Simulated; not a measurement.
KCaF₃: a ladder of calculations

Cell of run 1: a computed structure from the Materials Project (it need not be an observed phase).

```cif
data_KCaF3
_symmetry_space_group_name_H-M 'Pnma'
_symmetry_Int_Tables_number 62
_cell_length_a 6.2206
_cell_length_b 8.7158
_cell_length_c 6.1278
_cell_angle_alpha 90.000
_cell_angle_beta 90.000
_cell_angle_gamma 90.000
loop_
_atom_site_label
_atom_site_type_symbol
_atom_site_symmetry_multiplicity
_atom_site_Wyckoff_symbol
_atom_site_fract_x
_atom_site_fract_y
_atom_site_fract_z
K K 4 c 0.0397 0.2500 0.4912
Ca Ca 4 a 0.0000 0.0000 0.0000
F9 F 8 d 0.2919 0.4570 0.2067
F17 F 4 c 0.9715 0.2500 0.9183
```

One atom of each set is listed.

All runs are DFT with the program (plane waves and PAW, scalar-relativistic unless spin–orbit coupling is named, Γ-centred meshes, Fermi–Dirac smearing where given) in this cell.

Run 1: PBE, atoms as given; 420 eV, 4×3×4 k-points, smearing 0.02 eV.
Run 2: r2SCAN, atoms as given; 500 eV, 4×3×4 k-points, smearing 0.02 eV.
Run 3: PBE, gradients read without the response of the cores, atoms as given; 420 eV, 4×3×4 k-points, smearing 0.02 eV.

```csv
run,K V_zz (η),F9 V_zz (η),F17 V_zz (η)
1,-1.17 (0.35),1.11 (0.46),1.16 (0.09)
2,-1.24 (0.35),0.77 (0.82),0.82 (0.08)
3,?,?,?
```

V_zz in 10²¹ V/m²; 3 of the 4 sets of like atoms are followed.

(1) Estimate the row of run 3.

Answers

(1) K: -1.15 (0.35); F9: 1.15 (0.46); F17: 1.19 (0.09). It lies nearest to run 1, from whose tensors on these sites it differs by 0.03 at most (largest principal value of the difference, on F17). Taken one at a time, the functional (r2SCAN with its higher cutoff) moves the tensors on these sites by up to 0.35 (largest principal value of the change, on F9), the response of the cores by 0.03 (F17).

Time and hardware: 3 timed runs behind this (inputs of 20 atoms) needed 47 to 89 s of wall time each, on one thread of Arm Neoverse V2. Launch command: `dft run input.yaml --threads 1 --pin off --max-ram 2560MiB --backend cpu --events-out ev --progress --plain --runs-dir out`. The hosts were shared, so the times are rough. The program was a development build.
